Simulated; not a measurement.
**Li$_{3}$Pb: stiffness from a series of strains**

```
CELL_PARAMETERS angstrom
0.00000 3.34350 3.34350
3.34350 0.00000 3.34350
3.34350 3.34350 0.00000
ATOMIC_POSITIONS crystal
Li 0.50000 0.50000 0.50000
Li 0.25000 0.25000 0.25000
Li 0.75000 0.75000 0.75000
Pb 0.00000 0.00000 0.00000
```

Atom numbers follow the list: Li1, Li2, Li3, Pb4.

The cell is COD entry 1523128, as deposited and not checked against the literature; nothing was relaxed.

No spin–orbit coupling, which matters for the heavy atoms here.

Level of theory: DFT, PBEsol, all-electron LAPW, scalar-relativistic.

Settings: a Γ-centred 11×11×11 k mesh, Fermi–Dirac smearing of 0.05 eV, basis error target 1 meV/atom, no spin polarisation.

The strain is applied along the Cartesian axes of the cell as listed (the other components stay zero). Fractional coordinates are held (clamped ions).

σ is the change of stress from the unstrained cell, whose pressure is -0.79 GPa (positive in compression); in σ tension is positive, so slopes are stress–strain coefficients at that pressure. In a metal the k mesh adds noise.

Only quantities that a quadratic follows smoothly over the whole series are listed; rougher ones are left out.

```tsv
εxx = εyy	σzz (GPa)	σxx (GPa)
-0.0200	-0.86	-1.17
-0.0100	-0.41	-0.56
0.0000	0.00	0.00
0.0200	0.71	0.97
```

Fit the series and read off the stiffness at zero strain.

Least-squares fits y = p0 + p1 x + p2 x² to the rows give σzz (GPa): p1 = 39.2, p2 = -190; σxx (GPa): p1 = 53.5, p2 = -250. So 2 C12 = 39 GPa and C11 + C12 = 53 GPa.

One run, at εxx = εyy = 0.0100, is withheld. Predict its row.

The fits give 0.37, 0.51; the run gave 0.37, 0.51.

Run times: 5 timed runs behind this (inputs of 4 atoms) took 12 to 40 s of wall time each (median 40 s), on one thread of Arm Neoverse V1 or Intel Xeon 6975P-C (Granite Rapids). Launch command: `dft run input.yaml --threads 1 --pin off --max-ram 4096MiB --backend cpu --events-out ev --progress --plain --runs-dir out`. The hosts were shared, and the program was a development build.
